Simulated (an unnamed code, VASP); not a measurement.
One calculation of ZrS, two programs

```xyz
2
Lattice="0.0000 2.6250 2.6250 2.6250 0.0000 2.6250 2.6250 2.6250 0.0000" Properties=species:S:1:pos:R:3 pbc="T T T"
Zr    0.0000    0.0000    0.0000
S     2.6250    2.6250    2.6250
```

Alike in both runs: task relaxation of cell and atoms; functional BLYP; dispersion D3(BJ); k mesh 9 × 9 × 9; occupations fermi-dirac, width 0.05 eV; no spin polarisation.

```csv
,VASP,unnamed code
version,VASP 6.6.1,unnamed code
potentials or method,"VASP PAW PBE potentials, release 64 (Zr_sv, S)",unnamed-code PAW
plane-wave cutoff (eV),600,420
valence electrons in the cell,18,18
```

The unnamed code gave:

- gap on the k mesh at the Fermi level, each at its own relaxed structure (eV): none
- relaxed volume (Å³/atom): 17.38
- relaxed cell length with the largest relative difference (Å): 3.663
- energy change over the relaxation (meV/atom): -12

**Question.** What did VASP give for the same quantities?

**Answer.** gap on the k mesh at the Fermi level, each at its own relaxed structure (eV): none; relaxed volume (Å³/atom): 17.41; relaxed cell length with the largest relative difference (Å): 3.666; energy change over the relaxation (meV/atom): -11.

A gap of «none» marks a metal or a gap that the smearing closes.

Caveats: the bands computed are all filled at some k points, so no gap is given (VASP); the PAW data sets were made with another functional, which shifts forces and pressure a little (VASP); the plane-wave basis is chosen anew once the cell has moved, so the energies of steps on either side of that aren't comparable (unnamed code); pairwise dispersion overbinds metals, which lowers pressure and volume (unnamed code); the PAW data sets come from PBE, with cores solved anew for the run's functional, which leaves a small shift of forces and pressure (unnamed code).

How long it took:

- unnamed code: 4.4 s of wall time on 2 threads of an Arm Neoverse V1, started by `dft run input.yaml --threads 2 --pin off --max-ram 5632MiB --backend cpu --events-out ev --progress --plain --runs-dir out`.

Each time is that of a single run on a host shared with other jobs, which can slow it. The unnamed code's time covers its whole relaxation, of 5 steps. The unnamed code was a development build.
